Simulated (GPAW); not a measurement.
Runs of GPAW 26.7.0 on Nb3Au. It takes space group Pm-3n (No. 223, cubic). The conventional cell has a = 5.215 Å, b = 5.215 Å, c = 5.215 Å, α = 90.00°, β = 90.00°, γ = 90.00°. Around Au (site symmetry m-3) lie 12 Nb at 2.92 Å. Around Nb (site symmetry -4m2) lie 2 Nb at 2.61 Å and 4 Au at 2.92 Å. 

| potentials or basis | data set | gap on the mesh (eV) | pressure (GPa) |
| --- | --- | --- | --- |
| JTH PAW 2.0, LDA, pw | Au jth, Nb jth | none | (a) |
| the program's PAW data sets (release 1.2.1) made for this functional, pw | - | none | -8.4 |
| PAW data sets generated in the run's folder for this functional, pw | - | none | -8.4 |
| the program's PAW data sets (release 1.2.1) made for this functional, other valence, pw | Nb 5 | none | -6.9 |

Alike in all rows: task single point; level LDA; no spin polarisation; cell as given; k mesh 5 × 5 × 5; cutoff (eV) 600; smearing fermi-dirac 0.05 eV.

Problem. Estimate the missing entries.

Solution. (a) -8.6.

Caveats: with these Cu and Au data sets, volumes or pressures lay over 1.5 % or 2 GPa off other programs in two to four cells of ten (some runs); the program truncates these outside data sets (some runs).

A k mesh can miss the band edges, and the runs leave out spin-orbit coupling on Au, Nb.

A gap of «none» marks a metal or a gap under the smearing width.

The runs don't all hold the same shells in valence.

Runs at the PBE level aren't shown here.

Timing: 4 timed runs behind this (LDA single point; inputs of 8 atoms) took 2 to 3.1 min of wall time each, on one thread of Arm Neoverse V1. The hosts were shared with other jobs, which can slow a run.
